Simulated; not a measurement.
# FeSe2: checking an input

System: FeSe2, an experimental structure (space group Pnnm); the cell holds 6 atoms. Source: COD entry 9012551; the sample's temperature and pressure aren't taken into account, and it need not be the stable phase.

All numbers below come from DFT, PBE, PAW, plane waves, scalar-relativistic in a development build ahead of 0.2.0.

```yaml
crystal:
  lattice:
    - [4.8002, 0.0, 0.0]
    - [0.0, 5.7823, 0.0]
    - [0.0, 0.0, 3.5834]
  atoms:
    - { symbol: Fe, position: [0.0, 0.0, 0.0] }
    - { symbol: Fe, position: [0.5, 0.5, 0.5] }
    - { symbol: Se, position: [0.2127, 0.3701, 0.0] }
    - { symbol: Se, position: [0.7873, 0.6299, 0.0] }
    - { symbol: Se, position: [0.7127, 0.1299, 0.5] }
    - { symbol: Se, position: [0.2873, 0.8701, 0.5] }
hamiltonian:
  xc: pbe
  pseudopotentials: { kind: paw }
basis:
  ecutwfc: 420
kpoints:
  mp_grid: { grid: [5, 4, 6] }
scf:
  occupations: { method: gaussian, width: 0.03 }
  lower_state_search: "off"
  mixing: { beta: -0.3 }
output:
  forces: true
  stress: true
```

Gaps of semilocal functionals run low against measured ones.

Launched as:
```sh
dft run input.yaml --threads 2 --pin off --max-ram 5120MiB --backend cpu --events-out ev --progress --plain --runs-dir out
```

Machine: 2 threads of AMD EPYC 7R13 Processor (Zen 3) (shared host).

Question: Does the program run this input?

Answer: No, it refuses it: invalid value for `scf.mixing.beta`: must be finite and in (0, 1]; got -0.3

Question: What has to change?

Answer: The fault: negative β. The mixing step has to be positive. Without it the same cell converges in 7 iterations, with a gap of 0.33 eV on the k-mesh.
